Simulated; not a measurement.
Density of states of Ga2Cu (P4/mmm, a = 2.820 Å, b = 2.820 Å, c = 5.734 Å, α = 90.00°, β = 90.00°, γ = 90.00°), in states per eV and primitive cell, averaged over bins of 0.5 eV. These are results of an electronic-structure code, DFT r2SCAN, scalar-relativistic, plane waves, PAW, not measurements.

Cutoff 500 eV; k points 16×16×8 on the computed 3-atom cell (Γ-centred); Gaussian smearing, width 0.10 eV; no spin polarisation.

The cell is relaxed at this level. The states (both spins) are summed by tetrahedra on a 24×24×12 mesh at the self-consistent density. Energies are bin centres; the table starts no lower than −8 eV and ends at 6 eV, or lower where the solved bands end.

It is a metal at this level.

```
E − E_F (eV) total Cu 3d Ga 4p Ga 4s Cu 4s
       -7.80   0.81   0.06   0.28   0.42   0.04
       -7.30   0.85   0.11   0.28   0.42   0.03
       -6.80   0.81   0.17   0.26   0.34   0.02
       -6.30   1.00   0.34   0.30   0.32   0.03
       -5.80   1.08   0.51   0.29   0.23   0.03
       -5.30   0.93   0.46   0.29   0.12   0.04
       -4.80   1.83   1.24   0.42   0.09   0.06
       -4.30   5.64   4.83   0.67   0.05   0.05
       -3.80   7.50   6.89   0.45   0.10   0.03
       -3.30   3.34   2.69   0.45   0.15   0.03
       -2.80   1.41   0.67   0.53   0.16   0.04
       -2.30   1.53   0.59   0.69   0.16   0.07
       -1.80   1.24   0.32   0.69   0.14   0.05
       -1.30   1.11   0.19   0.70   0.14   0.04
       -0.80   0.88   0.12   0.60   0.10   0.03
       -0.30   0.75   0.09   0.50   0.11   0.02
        0.20   0.76   0.09   0.47   0.14   0.02
        0.70   0.69   0.07   0.39   0.17   0.02
        1.20   0.70   0.06   0.38   0.19   0.03
        1.70   0.98   0.07   0.54   0.26   0.05
        2.20   1.01   0.06   0.58   0.25   0.05
        2.70   1.07   0.05   0.60   0.22   0.11
        3.20   1.09   0.04   0.57   0.21   0.16
        3.70   1.13   0.03   0.58   0.21   0.19
        4.20   1.15   0.02   0.58   0.19   0.19
```

The columns after the total are the main Löwdin projections on the occupied valence shells of the potentials; 1 other is left out. The rest of the total lies in those, in shells that are empty in the free atom, which aren't projected, and between the atoms.

Cost: 1 run of about 2.1 core-minutes, on Intel Xeon Platinum 8259CL (Skylake/Cascade Lake) (shared hosts).